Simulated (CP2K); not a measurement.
Runs of CP2K 2026.2 on KF (Carobbiite). The structure is cubic, space group Fm-3m (No. 225). Conventional cell: a = 5.344 Å, b = 5.344 Å, c = 5.344 Å, α = 90.00°, β = 90.00°, γ = 90.00°. K (site symmetry m-3m) has 6 F at 2.67 Å as nearest neighbours. F (site symmetry m-3m) is surrounded by 6 K at 2.67 Å. 

```csv
level,D3 from the s-dftd3 library (D3_REFERENCE_CODE),cutoff radius of the dispersion sum (A),gap on the mesh (eV),pressure (GPa),relaxed volume (Å³/atom)
RPBE+D3(BJ)+ATM,yes,20,7.61,0.0,15.75
RPBE,-,-,5.79,0.0,21.93
RPBE+D3(BJ),yes,20,(a),0.0,15.70
RPBE+D4,-,20,5.96,0.0,21.19
RPBE+D3,yes,20,(b),0.0,21.79
```

Alike in all rows: task relaxation of cell and atoms; potentials or basis POTENTIAL_UZH K GTH-PBE-q9, F GTH-PBE-q7; DZVP-MOLOPT-PBE-GTH basis; no spin polarisation; cell relaxed; k mesh 7 × 7 × 7; smearing fermi-dirac 0.05 eV.

Question: Estimate the missing entries.

Answer: (a) 7.63; (b) 5.82.

Caveats: the potentials were made for another functional, which shifts forces and pressure; the basis of atomic orbitals isn't converged, which shifts pressures, moduli and gaps; the run breaks the cell's symmetry a little; the volume moved by over 15 % at a fixed basis, so the end points are rough (some runs); an odd mesh through Γ misses points on the zone boundary, where band edges often lie (some runs).

Run times: 5 timed runs behind this (inputs of 2 atoms) took 3.4 to 6.8 min of wall time each (median 4.5 min), on one thread of Arm Neoverse V1. Of these: RPBE+D3 cell relaxation, 3.4 min; RPBE cell relaxation, 4.4 min; RPBE+D4 cell relaxation, 4.5 min; RPBE+D3(BJ) cell relaxation, 5.9 min. The times give a sense of scale, and aren't a controlled comparison. The hosts were shared with other jobs, which can slow a run.
